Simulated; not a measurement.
# KLaGeSe4: 73Ge NMR of the central transition

Cell: a Materials Project structure (computed, not necessarily an observed phase), taken as it stands.

```cif
data_KLaGeSe4
_symmetry_space_group_name_H-M 'P2_1'
_symmetry_Int_Tables_number 4
_cell_length_a 6.9997
_cell_length_b 7.1258
_cell_length_c 9.2011
_cell_angle_alpha 90.000
_cell_angle_beta 107.635
_cell_angle_gamma 90.000
loop_
_atom_site_label
_atom_site_type_symbol
_atom_site_symmetry_multiplicity
_atom_site_Wyckoff_symbol
_atom_site_fract_x
_atom_site_fract_y
_atom_site_fract_z
K K 2 a 0.7420 0.4917 0.9366
La La 2 a 0.7669 0.5029 0.4459
Ge Ge 2 a 0.2174 0.4709 0.3172
Se7 Se 2 a 0.5817 0.9177 0.4254
Se9 Se 2 a 0.0126 0.7448 0.2836
Se11 Se 2 a 0.0289 0.7279 0.7305
Se13 Se 2 a 0.4179 0.4674 0.1532
```

One atom of each set is listed.

Method: Kohn–Sham DFT, r2SCAN, plane waves and PAW (field gradients read without the response of the frozen cores, which leaves them typically 4 to 6 % off), scalar-relativistic, 500 eV cutoff, Γ-centred 4×4×3 k-points, Fermi–Dirac smearing 0.02 eV.

73Ge has I = 9/2 and Q = -196.0 mb (Pyykkö 2018); at 18.8 T its Larmor frequency is ν₀ = 28.0 MHz. Only the quadrupole interaction is simulated: positions count from each site's isotropic chemical shift, and J coupling is left out, as are shift anisotropy and dipolar coupling, which fast spinning averages.

Problem. Give C_Q, η, the quadrupolar product P_Q = |C_Q|(1 + η²/3)^½, the second-order isotropic shift and the breadth of the pattern (fast magic-angle spinning) for each Ge site.

Solution. 

```json
{"site": "Ge", "first shell": "4 Se at 2.35–2.39 Å", "C_Q (MHz)": "9.91", "η": "0.61", "P_Q (MHz)": "10.5", "δ_QIS (ppm)": "-196", "breadth (kHz)": "12.7"}
```

δ_QIS = −(ν_Q²/30ν₀²)[I(I+1) − 3/4](1 + η²/3) × 10⁶ ppm with ν_Q = 3|C_Q|/[2I(2I−1)]; it falls as 1/B₀² in ppm, and the breadth as 1/B₀ in kHz.

The largest force is 0.3 eV/Å, so the atoms aren't at the calculated equilibrium and relaxing them would move these values.

The run took 85 s of wall time (85 s of CPU time) and 1.9 GiB at its peak, on 1 thread of AMD EPYC 9R45 (Zen 5) (x86_64; 16 cores open to the job, memory cap 3.0 GiB, no GPU), a shared host with a load of 0.4 a core.
